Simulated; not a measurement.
# Al2Cu under changes of volume

One of the cells (15.671 Å³/atom); the others are scaled copies at fixed shape and fractional positions:

```
Cu Al
1.0
    -2.03034    2.03034    2.85109
     2.03034   -2.03034    2.85109
     2.03034    2.03034   -2.85109
Cu Al
1 2
Cartesian
  0.0000 0.0000 2.8511
  2.0303 0.0000 1.4255
  0.0000 2.0303 1.4255
```

The cell comes from a database or a generator and needn't be the stable form of this composition.

| Quantity | Value |
| --- | --- |
| Program | unnamed code |
| Functional | r2SCAN |
| Potentials or basis | all-electron LAPW, scalar-relativistic |
| Cutoff | 239 eV (chosen from the basis error) |
| Basis error allowed | 0.002 eV/atom |
| k mesh | 9 × 9 × 9 |
| Occupations | fermi-dirac, width 0.05 eV |
| Spin | no spin polarisation |

```tsv
volume (Å³/atom)	energy over the lowest point (meV/atom)	pressure (GPa)
14.730	23.37	8.0
15.044	10.52	5.2
15.357	2.90	2.7
15.671	0.00	0.4
15.984	1.33	-1.7
16.297	6.45	-3.5
16.611	?	?
```

What does the run at 16.611 Å³/atom give?

Energy over the lowest point 14.98 meV/atom; pressure -5.2 GPa.

Worked out: A Birch-Murnaghan fit of order 3 (a polynomial in V^(-2/3)) to the other rows has its minimum at 15.72 Å³/atom with B0 = V·E''(V) = 107 GPa and B' = 4.3 at fixed shape and positions, which overstates the stiffness. It gives 15.04 meV/atom at 16.611 Å³/atom, against the run's 14.98, and -dE/dV = -5.2 GPa, against -5.2.

Energies are extrapolated to zero smearing.

Time and hardware: 6 timed runs behind this (r2SCAN single point; inputs of 3 atoms) needed 11 s of wall time each, on 2 threads of Arm Neoverse V2. Launch command: `dft run input.yaml --threads 2 --pin off --max-ram 8192MiB --backend cpu --events-out ev --progress --plain --runs-dir out`. The hosts were shared with other jobs. The program was a development build.
